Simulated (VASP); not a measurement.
# SiC (Moissanite 3C) (F-43m) in VASP: notebook, part 2 of 8

VASP 6.6.1.

### 5 Equation of state, r2SCAN, 10.04 Å³/atom

INCAR

```
PREC = Accurate
ENCUT = 520
EDIFF = 1E-7
ISMEAR = 0
SIGMA = 0.05
LREAL = F
LASPH = T
NELM = 100
ALGO = Normal
ISIF = 2
LWAVE = F
LCHARG = F
METAGGA = R2SCAN
LMIXTAU = T
ADDGRID = F
```

KPOINTS

```
Automatic mesh
0
Gamma
  8 8 8
```

POSCAR

```
SiC
1.0
    0.0000000000      2.1569883941      2.1569883941
    2.1569883941      0.0000000000      2.1569883941
    2.1569883941      2.1569883941      0.0000000000
Si C
1 1
Direct
    0.0000000000      0.0000000000      0.0000000000
    0.7500000000      0.7500000000      0.7500000000
```

The run is started by

```sh
$ cat potpaw_PBE.64/Si/POTCAR potpaw_PBE.64/C/POTCAR > POTCAR
$ mpirun -np 1 vasp_std > vasp.out
```

It took 12 s on 1 thread of Intel Xeon 6975P-C (Granite Rapids), shared host; peak memory 0.13 GiB.

The run converged, but some of its settings lie outside the range that counts as converged, so its numbers aren't taken as properties of the crystal.

What came out:

| Property | Result |
| --- | --- |
| Free energy | -19.3138 eV |
| Pressure | 6.8 GPa |
| Band gap on the k mesh | 1.70 eV, indirect (least direct gap 5.10 eV) |

Caveat: the PAW data sets were made with another functional, which shifts forces and pressure a little.

### 6 Equation of state, r2SCAN, 10.66 Å³/atom

INCAR is that of step 5.

KPOINTS is that of step 5.

POSCAR

```
SiC
1.0
    0.0000000000      2.2005756606      2.2005756606
    2.2005756606      0.0000000000      2.2005756606
    2.2005756606      2.2005756606      0.0000000000
Si C
1 1
Direct
    0.0000000000      0.0000000000      0.0000000000
    0.7500000000      0.7500000000      0.7500000000
```

Potentials or basis: VASP PAW PBE potentials, release 64 (Si, C).

The run is started by

```sh
$ cat potpaw_PBE.64/Si/POTCAR potpaw_PBE.64/C/POTCAR > POTCAR
$ mpirun -np 1 vasp_std > vasp.out
```

Run time: 13 s. Hardware: 1 thread of Intel Xeon 6975P-C (Granite Rapids), shared host; peak memory 0.13 GiB.

These settings aren't checked as converged: the numbers below hold their error.

What came out:

- Free energy: -19.3121 eV
- Pressure: -6.7 GPa
- Band gap on the k mesh: 1.74 eV, indirect (least direct gap 5.02 eV)

Caveat: the PAW data sets were made with another functional, which shifts forces and pressure a little.

### 7 Equation of state, r2SCAN, 10.04 Å³/atom

INCAR is that of step 6.

KPOINTS

```
Automatic mesh
0
Gamma
  11 11 11
```

POSCAR

```
SiC
1.0
    0.0000000000      2.1569883941      2.1569883941
    2.1569883941      0.0000000000      2.1569883941
    2.1569883941      2.1569883941      0.0000000000
Si C
1 1
Direct
    0.0000000000      0.0000000000      0.0000000000
    0.7500000000      0.7500000000      0.7500000000
```

The run is started by

```sh
$ cat potpaw_PBE.64/Si/POTCAR potpaw_PBE.64/C/POTCAR > POTCAR
$ mpirun -np 1 vasp_std > vasp.out
```

Wall time 18 s (1 thread of Intel Xeon 6975P-C (Granite Rapids), shared host); peak memory 0.13 GiB.

The run converged, but some of its settings lie outside the range that counts as converged, so its numbers aren't taken as properties of the crystal.

Results:

| Quantity | Value |
| --- | --- |
| Free energy | -19.3147 eV |
| Pressure | 6.8 GPa |
| Band gap on the k mesh | 1.81 eV, indirect (least direct gap 5.16 eV) |

Caveat: the PAW data sets were made with another functional, which shifts forces and pressure a little; an odd mesh through Γ misses points on the zone boundary, where band edges often lie.

### 8 Equation of state, r2SCAN, 10.66 Å³/atom

INCAR is that of step 7.

KPOINTS is that of step 7.

POSCAR

```
SiC
1.0
    0.0000000000      2.2005756606      2.2005756606
    2.2005756606      0.0000000000      2.2005756606
    2.2005756606      2.2005756606      0.0000000000
Si C
1 1
Direct
    0.0000000000      0.0000000000      0.0000000000
    0.7500000000      0.7500000000      0.7500000000
```

The run is started by

```sh
$ cat potpaw_PBE.64/Si/POTCAR potpaw_PBE.64/C/POTCAR > POTCAR
$ mpirun -np 1 vasp_std > vasp.out
```

Run time: 19 s. Hardware: 1 thread of Intel Xeon 6975P-C (Granite Rapids), shared host; peak memory 0.13 GiB.

The run converged, but some of its settings lie outside the range that counts as converged, so its numbers aren't taken as properties of the crystal.

Results:

```
Free energy            : -19.3130 eV
Pressure               : -6.7 GPa
Band gap on the k mesh : 1.84 eV, indirect (least direct gap 5.07 eV)
```

Caveat: the PAW data sets were made with another functional, which shifts forces and pressure a little; an odd mesh through Γ misses points on the zone boundary, where band edges often lie.

### 9 Equation of state, r2SCAN, 10.04 Å³/atom

Changes to INCAR since step 8:

```diff
@@ -1,3 +1,3 @@
 PREC = Accurate
-ENCUT = 520
+ENCUT = 650
 EDIFF = 1E-7
```

KPOINTS is that of step 8.

POSCAR

```
SiC
1.0
    0.0000000000      2.1569883941      2.1569883941
    2.1569883941      0.0000000000      2.1569883941
    2.1569883941      2.1569883941      0.0000000000
Si C
1 1
Direct
    0.0000000000      0.0000000000      0.0000000000
    0.7500000000      0.7500000000      0.7500000000
```

Potentials or basis: VASP PAW PBE potentials, release 64 (Si, C).

The run is started by

```sh
$ cat potpaw_PBE.64/Si/POTCAR potpaw_PBE.64/C/POTCAR > POTCAR
$ mpirun -np 1 vasp_std > vasp.out
```

Run time: 38 s. Hardware: 1 thread of Intel Xeon 6975P-C (Granite Rapids), shared host; peak memory 0.16 GiB.

The run converged, but some of its settings lie outside the range that counts as converged, so its numbers aren't taken as properties of the crystal.

What came out:

```yaml
Free_energy: -19.3190 eV
Pressure: 6.6 GPa
Band_gap_on_the_k_mesh: 1.81 eV, indirect (least direct gap 5.16 eV)
```

Caveat: the PAW data sets were made with another functional, which shifts forces and pressure a little; an odd mesh through Γ misses points on the zone boundary, where band edges often lie.

### 10 Equation of state, r2SCAN, 10.66 Å³/atom

INCAR is that of step 9.

KPOINTS is that of step 9.

POSCAR

```
SiC
1.0
    0.0000000000      2.2005756606      2.2005756606
    2.2005756606      0.0000000000      2.2005756606
    2.2005756606      2.2005756606      0.0000000000
Si C
1 1
Direct
    0.0000000000      0.0000000000      0.0000000000
    0.7500000000      0.7500000000      0.7500000000
```

The run is started by

```sh
$ cat potpaw_PBE.64/Si/POTCAR potpaw_PBE.64/C/POTCAR > POTCAR
$ mpirun -np 1 vasp_std > vasp.out
```

Run time: 42 s. Hardware: 1 thread of Intel Xeon 6975P-C (Granite Rapids), shared host; peak memory 0.16 GiB.

The run converged, but some of its settings lie outside the range that counts as converged, so its numbers aren't taken as properties of the crystal.

Results:

| Property | Result |
| --- | --- |
| Free energy | -19.3170 eV |
| Pressure | -6.9 GPa |
| Band gap on the k mesh | 1.84 eV, indirect (least direct gap 5.07 eV) |

Caveat: the PAW data sets were made with another functional, which shifts forces and pressure a little; an odd mesh through Γ misses points on the zone boundary, where band edges often lie.

### 11 Equation of state, r2SCAN, 10.04 Å³/atom

Changes to INCAR since step 10:

```diff
@@ -1,3 +1,3 @@
 PREC = Accurate
-ENCUT = 650
+ENCUT = 520
 EDIFF = 1E-7
```

KPOINTS

```
Automatic mesh
0
Gamma
  13 13 13
```

POSCAR

```
SiC
1.0
    0.0000000000      2.1569883941      2.1569883941
    2.1569883941      0.0000000000      2.1569883941
    2.1569883941      2.1569883941      0.0000000000
Si C
1 1
Direct
    0.0000000000      0.0000000000      0.0000000000
    0.7500000000      0.7500000000      0.7500000000
```

The run is started by

```sh
$ cat potpaw_PBE.64/Si/POTCAR potpaw_PBE.64/C/POTCAR > POTCAR
$ mpirun -np 1 vasp_std > vasp.out
```

Run time: 25 s. Hardware: 1 thread of Intel Xeon 6975P-C (Granite Rapids), shared host; peak memory 0.14 GiB.

The run converged, but some of its settings lie outside the range that counts as converged, so its numbers aren't taken as properties of the crystal.

What came out:

```
Free energy            : -19.3148 eV
Pressure               : 6.8 GPa
Band gap on the k mesh : 1.78 eV, indirect (least direct gap 5.14 eV)
```

Caveat: the PAW data sets were made with another functional, which shifts forces and pressure a little; an odd mesh through Γ misses points on the zone boundary, where band edges often lie.

### 12 Equation of state, r2SCAN, 10.66 Å³/atom

INCAR is that of step 11.

KPOINTS is that of step 11.

POSCAR

```
SiC
1.0
    0.0000000000      2.2005756606      2.2005756606
    2.2005756606      0.0000000000      2.2005756606
    2.2005756606      2.2005756606      0.0000000000
Si C
1 1
Direct
    0.0000000000      0.0000000000      0.0000000000
    0.7500000000      0.7500000000      0.7500000000
```

Potentials or basis: VASP PAW PBE potentials, release 64 (Si, C).

The run is started by

```sh
$ cat potpaw_PBE.64/Si/POTCAR potpaw_PBE.64/C/POTCAR > POTCAR
$ mpirun -np 1 vasp_std > vasp.out
```

Wall time 25 s (1 thread of Intel Xeon 6975P-C (Granite Rapids), shared host); peak memory 0.14 GiB.

The run converged, but some of its settings lie outside the range that counts as converged, so its numbers aren't taken as properties of the crystal.

Results:

```
Free energy            : -19.3131 eV
Pressure               : -6.7 GPa
Band gap on the k mesh : 1.81 eV, indirect (least direct gap 5.06 eV)
```

Caveat: the PAW data sets were made with another functional, which shifts forces and pressure a little; an odd mesh through Γ misses points on the zone boundary, where band edges often lie.

### 13 Equation of state, r2SCAN, 10.04 Å³/atom

Changes to INCAR since step 12:

```diff
@@ -1,3 +1,3 @@
 PREC = Accurate
-ENCUT = 520
+ENCUT = 900
 EDIFF = 1E-7
```

KPOINTS

```
Automatic mesh
0
Gamma
  11 11 11
```

POSCAR

```
SiC
1.0
    0.0000000000      2.1569883941      2.1569883941
    2.1569883941      0.0000000000      2.1569883941
    2.1569883941      2.1569883941      0.0000000000
Si C
1 1
Direct
    0.0000000000      0.0000000000      0.0000000000
    0.7500000000      0.7500000000      0.7500000000
```

The run is started by

```sh
$ cat potpaw_PBE.64/Si/POTCAR potpaw_PBE.64/C/POTCAR > POTCAR
$ mpirun -np 1 vasp_std > vasp.out
```

Run time: 57 s. Hardware: 1 thread of Intel Xeon 6975P-C (Granite Rapids), shared host; peak memory 0.17 GiB.

The run converged, but some of its settings lie outside the range that counts as converged, so its numbers aren't taken as properties of the crystal.

What came out:

| Property | Result |
| --- | --- |
| Free energy | -19.3241 eV |
| Pressure | 6.8 GPa |
| Band gap on the k mesh | 1.81 eV, indirect (least direct gap 5.16 eV) |

Caveat: the PAW data sets were made with another functional, which shifts forces and pressure a little; an odd mesh through Γ misses points on the zone boundary, where band edges often lie.

### 14 Equation of state, r2SCAN, 10.66 Å³/atom

INCAR is that of step 13.

KPOINTS is that of step 13.

POSCAR

```
SiC
1.0
    0.0000000000      2.2005756606      2.2005756606
    2.2005756606      0.0000000000      2.2005756606
    2.2005756606      2.2005756606      0.0000000000
Si C
1 1
Direct
    0.0000000000      0.0000000000      0.0000000000
    0.7500000000      0.7500000000      0.7500000000
```

The run is started by

```sh
$ cat potpaw_PBE.64/Si/POTCAR potpaw_PBE.64/C/POTCAR > POTCAR
$ mpirun -np 1 vasp_std > vasp.out
```

It took 54 s on 1 thread of Intel Xeon 6975P-C (Granite Rapids), shared host; peak memory 0.17 GiB.

These settings aren't checked as converged: the numbers below hold their error.

What came out:

| Quantity | Value |
| --- | --- |
| Free energy | -19.3217 eV |
| Pressure | -6.8 GPa |
| Band gap on the k mesh | 1.84 eV, indirect (least direct gap 5.07 eV) |

Caveat: the PAW data sets were made with another functional, which shifts forces and pressure a little; an odd mesh through Γ misses points on the zone boundary, where band edges often lie.

### 15 Equation of state, r2SCAN, 10.04 Å³/atom

Changes to INCAR since step 14:

```diff
@@ -1,3 +1,3 @@
 PREC = Accurate
-ENCUT = 900
+ENCUT = 650
 EDIFF = 1E-7
```

KPOINTS

```
Automatic mesh
0
Gamma
  13 13 13
```

POSCAR

```
SiC
1.0
    0.0000000000      2.1569883941      2.1569883941
    2.1569883941      0.0000000000      2.1569883941
    2.1569883941      2.1569883941      0.0000000000
Si C
1 1
Direct
    0.0000000000      0.0000000000      0.0000000000
    0.7500000000      0.7500000000      0.7500000000
```

Potentials or basis: VASP PAW PBE potentials, release 64 (Si, C).

The run is started by

```sh
$ cat potpaw_PBE.64/Si/POTCAR potpaw_PBE.64/C/POTCAR > POTCAR
$ mpirun -np 1 vasp_std > vasp.out
```

Run time: 55 s. Hardware: 1 thread of Intel Xeon 6975P-C (Granite Rapids), shared host; peak memory 0.17 GiB.

These settings aren't checked as converged: the numbers below hold their error.

Results:

```
Free energy            : -19.3191 eV
Pressure               : 6.6 GPa
Band gap on the k mesh : 1.78 eV, indirect (least direct gap 5.14 eV)
```

Caveat: the PAW data sets were made with another functional, which shifts forces and pressure a little; an odd mesh through Γ misses points on the zone boundary, where band edges often lie.

### 16 Equation of state, r2SCAN, 10.66 Å³/atom

INCAR is that of step 15.

KPOINTS is that of step 15.

POSCAR

```
SiC
1.0
    0.0000000000      2.2005756606      2.2005756606
    2.2005756606      0.0000000000      2.2005756606
    2.2005756606      2.2005756606      0.0000000000
Si C
1 1
Direct
    0.0000000000      0.0000000000      0.0000000000
    0.7500000000      0.7500000000      0.7500000000
```

The run is started by

```sh
$ cat potpaw_PBE.64/Si/POTCAR potpaw_PBE.64/C/POTCAR > POTCAR
$ mpirun -np 1 vasp_std > vasp.out
```

It took 58 s on 1 thread of Intel Xeon 6975P-C (Granite Rapids), shared host; peak memory 0.17 GiB.

These settings aren't checked as converged: the numbers below hold their error.

Results:

| Property | Result |
| --- | --- |
| Free energy | -19.3170 eV |
| Pressure | -6.9 GPa |
| Band gap on the k mesh | 1.82 eV, indirect (least direct gap 5.06 eV) |

Caveat: the PAW data sets were made with another functional, which shifts forces and pressure a little; an odd mesh through Γ misses points on the zone boundary, where band edges often lie.

### 17 Equation of state, r2SCAN, 10.04 Å³/atom

Changes to INCAR since step 16:

```diff
@@ -1,3 +1,3 @@
 PREC = Accurate
-ENCUT = 650
+ENCUT = 220
 EDIFF = 1E-7
```

KPOINTS

```
Automatic mesh
0
Gamma
  4 4 4
```

POSCAR

```
SiC
1.0
    0.0000000000      2.1569883941      2.1569883941
    2.1569883941      0.0000000000      2.1569883941
    2.1569883941      2.1569883941      0.0000000000
Si C
1 1
Direct
    0.0000000000      0.0000000000      0.0000000000
    0.7500000000      0.7500000000      0.7500000000
```

The run is started by

```sh
$ cat potpaw_PBE.64/Si/POTCAR potpaw_PBE.64/C/POTCAR > POTCAR
$ mpirun -np 1 vasp_std > vasp.out
```

Wall time 5.7 s (1 thread of Intel Xeon 6975P-C (Granite Rapids), shared host); peak memory 0.1 GiB.

The run converged, but a check on its numbers failed (symmetry, net force, bounds or a known fault of this set-up), so they aren't taken as properties of the crystal.

Caveat: the k mesh is coarse (spacing up to 0.63 Å⁻¹), so the values aren't converged; the cutoff lies under the usual one of these potentials, so the numbers hold a large basis-set error; the PAW data sets were made with another functional, which shifts forces and pressure a little.

### 18 Equation of state, r2SCAN, 10.66 Å³/atom

INCAR is that of step 17.

KPOINTS is that of step 17.

POSCAR

```
SiC
1.0
    0.0000000000      2.2005756606      2.2005756606
    2.2005756606      0.0000000000      2.2005756606
    2.2005756606      2.2005756606      0.0000000000
Si C
1 1
Direct
    0.0000000000      0.0000000000      0.0000000000
    0.7500000000      0.7500000000      0.7500000000
```

Potentials or basis: VASP PAW PBE potentials, release 64 (Si, C).

The run is started by

```sh
$ cat potpaw_PBE.64/Si/POTCAR potpaw_PBE.64/C/POTCAR > POTCAR
$ mpirun -np 1 vasp_std > vasp.out
```

Run time: 5.2 s. Hardware: 1 thread of Intel Xeon 6975P-C (Granite Rapids), shared host; peak memory 0.11 GiB.

The run converged, but a check on its numbers failed (symmetry, net force, bounds or a known fault of this set-up), so they aren't taken as properties of the crystal.

Caveat: the k mesh is coarse (spacing up to 0.62 Å⁻¹), so the values aren't converged; the cutoff lies under the usual one of these potentials, so the numbers hold a large basis-set error; the PAW data sets were made with another functional, which shifts forces and pressure a little.

### 19 Equation of state, r2SCAN, 10.04 Å³/atom

Changes to INCAR since step 18:

```diff
@@ -1,3 +1,3 @@
 PREC = Accurate
-ENCUT = 220
+ENCUT = 340
 EDIFF = 1E-7
```

KPOINTS is that of step 18.

POSCAR

```
SiC
1.0
    0.0000000000      2.1569883941      2.1569883941
    2.1569883941      0.0000000000      2.1569883941
    2.1569883941      2.1569883941      0.0000000000
Si C
1 1
Direct
    0.0000000000      0.0000000000      0.0000000000
    0.7500000000      0.7500000000      0.7500000000
```

The run is started by

```sh
$ cat potpaw_PBE.64/Si/POTCAR potpaw_PBE.64/C/POTCAR > POTCAR
$ mpirun -np 1 vasp_std > vasp.out
```

Run time: 6 s. Hardware: 1 thread of Intel Xeon 6975P-C (Granite Rapids), shared host; peak memory 0.1 GiB.

The run converged, but a check on its numbers failed (symmetry, net force, bounds or a known fault of this set-up), so they aren't taken as properties of the crystal.

Caveat: the k mesh is coarse (spacing up to 0.63 Å⁻¹), so the values aren't converged; the cutoff lies under the usual one of these potentials, so the numbers hold a large basis-set error; the PAW data sets were made with another functional, which shifts forces and pressure a little.

### 20 Equation of state, r2SCAN, 10.66 Å³/atom

INCAR is that of step 19.

KPOINTS is that of step 19.

POSCAR

```
SiC
1.0
    0.0000000000      2.2005756606      2.2005756606
    2.2005756606      0.0000000000      2.2005756606
    2.2005756606      2.2005756606      0.0000000000
Si C
1 1
Direct
    0.0000000000      0.0000000000      0.0000000000
    0.7500000000      0.7500000000      0.7500000000
```

The run is started by

```sh
$ cat potpaw_PBE.64/Si/POTCAR potpaw_PBE.64/C/POTCAR > POTCAR
$ mpirun -np 1 vasp_std > vasp.out
```

Wall time 6.8 s (1 thread of Intel Xeon 6975P-C (Granite Rapids), shared host); peak memory 0.11 GiB.

The run converged, but a check on its numbers failed (symmetry, net force, bounds or a known fault of this set-up), so they aren't taken as properties of the crystal.

Caveat: the k mesh is coarse (spacing up to 0.62 Å⁻¹), so the values aren't converged; the cutoff lies under the usual one of these potentials, so the numbers hold a large basis-set error; the PAW data sets were made with another functional, which shifts forces and pressure a little.

### 21 Equation of state, r2SCAN, 10.04 Å³/atom

Changes to INCAR since step 20:

```diff
@@ -1,3 +1,3 @@
 PREC = Accurate
-ENCUT = 340
+ENCUT = 220
 EDIFF = 1E-7
```

KPOINTS

```
Automatic mesh
0
Gamma
  5 5 5
```

POSCAR

```
SiC
1.0
    0.0000000000      2.1569883941      2.1569883941
    2.1569883941      0.0000000000      2.1569883941
    2.1569883941      2.1569883941      0.0000000000
Si C
1 1
Direct
    0.0000000000      0.0000000000      0.0000000000
    0.7500000000      0.7500000000      0.7500000000
```

Potentials or basis: VASP PAW PBE potentials, release 64 (Si, C).

The run is started by

```sh
$ cat potpaw_PBE.64/Si/POTCAR potpaw_PBE.64/C/POTCAR > POTCAR
$ mpirun -np 1 vasp_std > vasp.out
```

Wall time 5.1 s (1 thread of Intel Xeon 6975P-C (Granite Rapids), shared host); peak memory 0.11 GiB.

The run converged, but a check on its numbers failed (symmetry, net force, bounds or a known fault of this set-up), so they aren't taken as properties of the crystal.

Caveat: the k mesh is coarse (spacing up to 0.50 Å⁻¹), so the values aren't converged; the cutoff lies under the usual one of these potentials, so the numbers hold a large basis-set error; the PAW data sets were made with another functional, which shifts forces and pressure a little; an odd mesh through Γ misses points on the zone boundary, where band edges often lie.

### 22 Equation of state, r2SCAN, 10.66 Å³/atom

INCAR is that of step 21.

KPOINTS is that of step 21.

POSCAR

```
SiC
1.0
    0.0000000000      2.2005756606      2.2005756606
    2.2005756606      0.0000000000      2.2005756606
    2.2005756606      2.2005756606      0.0000000000
Si C
1 1
Direct
    0.0000000000      0.0000000000      0.0000000000
    0.7500000000      0.7500000000      0.7500000000
```

The run is started by

```sh
$ cat potpaw_PBE.64/Si/POTCAR potpaw_PBE.64/C/POTCAR > POTCAR
$ mpirun -np 1 vasp_std > vasp.out
```

Run time: 5.1 s. Hardware: 1 thread of Intel Xeon 6975P-C (Granite Rapids), shared host; peak memory 0.11 GiB.

The run converged, but a check on its numbers failed (symmetry, net force, bounds or a known fault of this set-up), so they aren't taken as properties of the crystal.

Caveat: the k mesh is coarse (spacing up to 0.49 Å⁻¹), so the values aren't converged; the cutoff lies under the usual one of these potentials, so the numbers hold a large basis-set error; the PAW data sets were made with another functional, which shifts forces and pressure a little; an odd mesh through Γ misses points on the zone boundary, where band edges often lie.

(Part 2 of 8 ends here.)
